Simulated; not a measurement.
Crystal: GaAgSe2.

```xyz
8
Lattice="-2.7813 2.7813 5.0514 2.7813 -2.7813 5.0514 2.7813 2.7813 -5.0514" Properties=species:S:1:pos:R:3 pbc="T T T"
Ag    0.0000    2.7813    2.5257
Ag    0.0000    0.0000    0.0000
Se    1.3906   -1.1776    3.7886
Se    1.1776    1.3906    6.3143
Se    1.3906    3.9589   -1.2629
Se    1.6037    1.3906    1.2629
Ga    2.7813    0.0000    2.5257
Ga    0.0000    0.0000    5.0514
```

The cell isn't the ideal one: volume scaled by 0.8.

* Program: an electronic-structure code
* Task: relaxation of cell and atoms
* Functional: PBE
* Dispersion: D4
* Potentials or basis: built-in PAW
* Cutoff: 420 eV (not typed: the program's choice for these potentials)
* k mesh: 6 × 6 × 6
* Occupations: fermi-dirac, width 0.01 eV
* Spin: no spin polarisation

At the start: volume 19.54 Å³/atom.

How do energy, volume and symmetry change on relaxing?

It ends after 9 steps and the volume is 24.54 Å³/atom (+25.6 %); space group I-42d (No. 122, to 0.05 Å).

The path:
```
step  energy change (eV)  largest force (eV/Å)  volume (Å³)
   1              0.0000                1.4732       156.30
   2             -2.2193                0.5505       179.89
   3             -2.5278                0.1521       190.65
   4             -2.5538                0.0304       198.46
   5             -2.5605                0.0109       196.12
   6             -2.5606                0.0023       196.00
   7             -2.5732                0.0014       196.00
   8             -2.5733                0.0009       196.29
   9             -2.5734                0.0009       196.29
```

Final structure:
```
CELL_PARAMETERS angstrom
-2.98479 2.98479 5.50831
2.98479 -2.98479 5.50831
2.98479 2.98479 -5.50831
ATOMIC_POSITIONS crystal
Ag 0.75000 0.25000 0.50000
Ag 0.00000 0.00000 0.00000
Se 0.15227 0.62500 0.02727
Se 0.87500 0.84773 0.47273
Se 0.59773 0.12500 0.97273
Se 0.37500 0.40227 0.52727
Ga 0.25000 0.75000 0.50000
Ga 0.50000 0.50000 0.00000
```

Caveat: the plane-wave basis is chosen anew once the cell has moved, so the energies of steps on either side of that aren't comparable.

Run time: the PBE+D4 cell relaxation behind this (8 atoms in its input) took 87 s of wall time on 4 threads of Arm Neoverse V1, with a peak memory of 0.85 GiB. Command: `dft run input.yaml --threads 4 --pin off --max-ram 10240MiB --backend cpu --events-out ev --progress --plain --runs-dir out`. The host was shared with other jobs. The program was a development build.
